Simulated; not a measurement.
# RbBr: K on a Rb site

Method: DFT PBE, scalar-relativistic, plane waves, PAW. (420 eV cutoff, 2×2×2 k-mesh, shifted by half a step, Gaussian smearing of 0.01 eV, collinear spin in charge +1, -1 alone)

Host crystal, relaxed:

```xyz
2
Lattice="0.0000 3.5064 3.5064 3.5064 0.0000 3.5064 3.5064 3.5064 0.0000" Properties=species:S:1:pos:R:3 pbc="T T T"
Rb    0.0000    0.0000    0.0000
Br    3.5064    3.5064    3.5064
```

Supercell of 32 atoms, rows in host cell vectors: 1 -3 1; 1 1 -3; 1 1 1. Atoms relax at the host's cell, keeping the symmetry that the supercell leaves at the site. The cell is small, so energies carry finite-size errors of tenths of an eV. The host's Kohn–Sham gap is 4.20 eV.

Defect: K on a Rb site at (0.000, 0.000, 0.000) of the host cell, charge 0.

Q: Give the relaxed supercell.

A:
```xyz
32
Lattice="-7.0129 7.0129 -7.0129 -7.0129 -7.0129 7.0129 7.0129 7.0129 7.0129" Properties=species:S:1:pos:R:3 pbc="T T T"
K     0.0000    3.5064    3.5064
Rb    0.0000    0.0115    7.0014
Rb    3.4949    3.5064    7.0014
Rb   -7.0129    3.5064    3.5064
Rb   -3.4949    7.0014    3.5064
Rb   -7.0129    3.5064   -3.5064
Rb    0.0000    7.0014    0.0115
Rb   -3.4949    3.5064    7.0014
Rb   -7.0129   -0.0115   -0.0115
Rb   -3.4949    3.5064    0.0115
Rb    3.4949    7.0014    3.5064
Rb   -7.0129   -3.5064    3.5064
Rb   -3.4949    0.0115    3.5064
Rb    0.0000    0.0115    0.0115
Rb   -3.5179   -3.5064    7.0244
Rb   -3.5179    7.0244   -3.5064
Br    3.4414    3.5064    3.5064
Br   -3.5064    7.0129    0.0000
Br    0.0000   10.5193    0.0000
Br   -3.4414    3.5064    3.5064
Br    0.0000    6.9479    3.5064
Br   -3.5064    3.5064   -3.5064
Br   -3.5064    0.0000    7.0129
Br    0.0000    3.5064    6.9479
Br   -3.5064    0.0000    0.0000
Br    0.0000    3.5064    0.0650
Br    0.0000    0.0000   10.5193
Br   -3.5064   -3.5064    3.5064
Br    0.0000    0.0650    3.5064
Br  -10.5193    0.0000    0.0000
Br   -7.0129    3.5064    0.0000
Br   -7.0129    0.0000    3.5064
```
Around the defect: 6 Br at 3.44 Å. The run ended with a moment of 0.00 μB (no spin polarisation).

Wall time of the runs with 32 atoms in the input, where recorded: PBE single point, 10 s on 4 threads of Arm Neoverse V2; PBE relaxation (3 runs), 33 to 72 s each on 4 threads of Arm Neoverse V1. Launch command: `dft run input.yaml --threads 4 --pin off --max-ram 6144MiB --backend cpu --events-out ev --progress --plain --runs-dir out`. This isn't a like-for-like benchmark. The machines were shared, and the program was a development build.
